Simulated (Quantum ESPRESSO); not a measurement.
**CsAu under changes of volume**

One of the cells (38.600 Å³/atom); the others are scaled copies at fixed shape and fractional positions:

```
Au Cs
1.0
     4.25800    0.00000    0.00000
     0.00000    4.25800    0.00000
     0.00000    0.00000    4.25800
Au Cs
1 1
Direct
  0.00000 0.00000 0.00000
  0.50000 0.50000 0.50000
```

| Item | Value |
| --- | --- |
| Program | Quantum ESPRESSO 7.5 |
| Functional | PBE |
| Potentials or basis | SSSP 1.3 efficiency PBE |
| Cutoff | 816 eV |
| Density cutoff | 5987 eV |
| k mesh | 6 × 6 × 6 |
| Occupations | fermi-dirac, width 0.05 eV |
| Spin | no spin polarisation |

| volume (Å³/atom) | energy over the lowest point (meV/atom) | pressure (GPa) | gap on the mesh (eV) |
| --- | --- | --- | --- |
| 36.284 | 27.76 | 1.9 | 0.90 |
| 37.056 | 19.31 | 1.5 | 0.93 |
| 37.828 | 12.62 | 1.2 | 0.96 |
| 38.600 | ? | ? | ? |
| 39.372 | 3.79 | 0.6 | 1.02 |
| 40.144 | 1.33 | 0.4 | 1.05 |
| 40.916 | 0.00 | 0.2 | 1.07 |

What does the run at 38.600 Å³/atom give?

Energy over the lowest point 7.51 meV/atom; pressure 0.9 GPa; gap on the mesh 0.99 eV.

Worked out: A Birch-Murnaghan fit of order 3 (a polynomial in V^(-2/3)) to the other rows has its minimum at 41.57 Å³/atom, just outside them, with B0 = V·E''(V) = 10.2 GPa and B' = 5.0. It gives 7.50 meV/atom at 38.600 Å³/atom, against the run's 7.51, and -dE/dV = 0.9 GPa, against 0.9. A straight line through the other rows of the gap, of slope 1.45 eV per unit of ln V, gives 0.99 eV, against the run's 0.99.

Energies are extrapolated to zero smearing.

Caveats: spin-orbit coupling is left out, which moves the levels of the heavy elements.

A mesh can miss the band edges.

Timing: 7 timed runs behind this (PBE single point; inputs of 2 atoms) took 34 to 45 s of wall time each (median 35 s), on one thread of Arm Neoverse V1. Launch command: `OMP_NUM_THREADS=1 pw.x -in pw.in > pw.out`. The hosts were shared, so the times are rough.
